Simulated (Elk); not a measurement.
# Where the states of Cu₃Pd lie

```
Cu Pd
1.0
     3.69700    0.00000    0.00000
     0.00000    3.69700    0.00000
     0.00000    0.00000    3.65900
Cu Pd
3 1
Direct
  0.00000 0.50000 0.50000
  0.50000 0.00000 0.50000
  0.50000 0.50000 0.00000
  0.00000 0.00000 0.00000
```

The cell comes from COD entry 1525112, which wasn't checked; take it as a given geometry.

Spin polarisation is left out, and whether a magnetic state lies lower isn't shown here.

Theory: Elk 11.2.3 with local patches, DFT, PBE, all-electron APW+lo, Dirac cores, scalar-relativistic bands.

The runs use a Γ-centred 9×9×9 k mesh, Fermi–Dirac smearing of 0.0816 eV, R·Kmax = 8 on the mean sphere radius, lmax = 10, no spin polarisation; no run of a second program bears this one out, and levels, gaps and moments can depend on Elk's basis and start.

Question: Which of the resolved shells contributes most within 0.3 eV of the Fermi level?

Answer: Cu d, with 43 % of all states there; Pd d follows with 17 %.

Question: Where is the centre of the filled Cu d states between -15 eV and the top of the filled states?

Answer: -2.36 eV from the Fermi level.

Question: Tabulate the density of states.

Answer: States per eV and cell, averaged over 0.4 eV, from -5.9 to 3.9 eV, with energies (bin centres) from the Fermi level; empty bins are left out. The partial columns, the largest 4 alone, are parts inside the muffin-tin spheres by angular momentum, or the part between the spheres (interstitial), summed over atoms of an element.
```tsv
E (eV)	total	Cu d	Pd d	interstitial	Cu p
-5.8	0.99	0.08	0.11	0.43	0.06
-5.4	1.64	0.25	0.32	0.60	0.08
-5.0	3.33	0.85	0.88	0.98	0.12
-4.7	4.30	1.29	1.33	1.10	0.14
-4.3	5.47	2.44	1.59	1.04	0.14
-3.9	8.29	4.11	2.30	1.41	0.25
-3.5	6.72	3.66	1.69	1.04	0.20
-3.1	8.48	5.82	1.26	1.04	0.20
-2.7	13.17	10.10	1.33	1.28	0.25
-2.3	12.89	10.44	1.11	0.98	0.19
-2.0	11.33	9.49	0.95	0.65	0.14
-1.6	10.95	8.39	1.96	0.43	0.08
-1.2	11.37	8.02	2.83	0.37	0.06
-0.8	6.50	4.01	2.01	0.29	0.08
-0.4	2.13	1.11	0.63	0.20	0.07
0.0	1.60	0.71	0.28	0.31	0.12
0.4	1.13	0.41	0.19	0.27	0.11
0.7	0.74	0.20	0.14	0.21	0.10
1.1	0.80	0.19	0.17	0.23	0.12
1.5	1.12	0.26	0.24	0.32	0.17
1.9	1.21	0.27	0.24	0.36	0.19
2.3	1.19	0.24	0.20	0.39	0.21
2.7	1.11	0.21	0.16	0.38	0.21
3.1	1.01	0.18	0.13	0.36	0.20
3.4	0.90	0.16	0.11	0.32	0.18
3.8	0.79	0.13	0.09	0.29	0.17
```

Time and hardware: the Elk run behind this (4 atoms in its input) needed 5.6 min on one thread of Arm Neoverse N1. The command was `OMP_NUM_THREADS=1 elk`. The host was shared with other jobs, which can slow a run.
